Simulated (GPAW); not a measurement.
**ZrC: relaxation of cell and atoms with PBEsol**

ZrC:

```
Zr C
1.0
     0.00000    2.36500    2.36500
     2.36500    0.00000    2.36500
     2.36500    2.36500    0.00000
Zr C
1 1
Direct
  0.50000 0.50000 0.50000
  0.00000 0.00000 0.00000
```

| Quantity | Value |
| --- | --- |
| Program | GPAW 26.7.0 |
| Task | relaxation of cell and atoms |
| Functional | PBEsol |
| Potentials or basis | PAW data sets generated in the run's folder for this functional |
| Cutoff | 800 eV |
| Basis | pw |
| k mesh | 10 × 10 × 10 |
| Occupations | fermi-dirac, width 0.05 eV |
| Spin | no spin polarisation |
| Target pressure | 20 GPa |
| Maxiter | 150 |
| Optimizer | BFGS |
| Fmax | 0.02 eV/Å |
| Max steps | 60 |
| Target pressure | 20 GPa |
| Convergence | density=1e-05 forces=0.0001 |

```json
{
  "Relaxed volume": "11.78 Å³/atom",
  "Relaxed cell": "a = 3.218 Å, b = 3.218 Å, c = 3.218 Å, α = 60.00°, β = 60.00°, γ = 60.00°",
  "Space group after relaxing (to 0.05 Å)": "Fm-3m (No. 225)",
  "Energy change on relaxing (the enthalpy is what falls)": "+36.9 meV/atom",
  "Ionic steps": "4",
  "Pressure after relaxing": "19.9 GPa",
  "Band gap on the k mesh": "none (metal or under the smearing width)"
}
```

Step by step:
| step | energy change (eV) | largest force (eV/Å) | pressure (GPa) | volume (Å³) |
| --- | --- | --- | --- | --- |
| 1 | 0.0000 | 0.0000 | -9.31 | 26.46 |
| 2 | -0.0305 | 0.0000 | 2.15 | 25.12 |
| 3 | 0.0965 | 0.0000 | 22.20 | 23.40 |
| 4 | 0.0737 | 0.0000 | 19.88 | 23.57 |

Final structure:
```
Zr C
1.0
     0.00000    2.27561    2.27561
     2.27561    0.00000    2.27561
     2.27561    2.27561    0.00000
Zr C
1 1
Cartesian
  2.2756 2.2756 2.2756
  0.0000 0.0000 0.0000
```

Levels at points of the mesh, in eV from the Fermi level:
```
           k point  band 5  band 6  band 7  band 8  band 9  band 10  band 11  band 12
(0.00, 0.00, 0.00)  -11.63    0.95    0.95    0.95    1.05     1.05     1.05     3.06
(0.50, 0.50, 0.00)  -10.53   -2.16   -1.89    0.16    0.16     4.97     6.36     6.36
(0.50, 0.50, 0.50)   -8.01   -5.73   -3.29   -3.29    5.00     5.00     5.92     6.89
```

Run time: 47 s on 1 thread of Intel(R) Xeon(R) 6975P-C (Granite Rapids) (shared host), peak memory 0.24 GiB.

Caveat: the real-space grid changes only in steps as the cell moves.
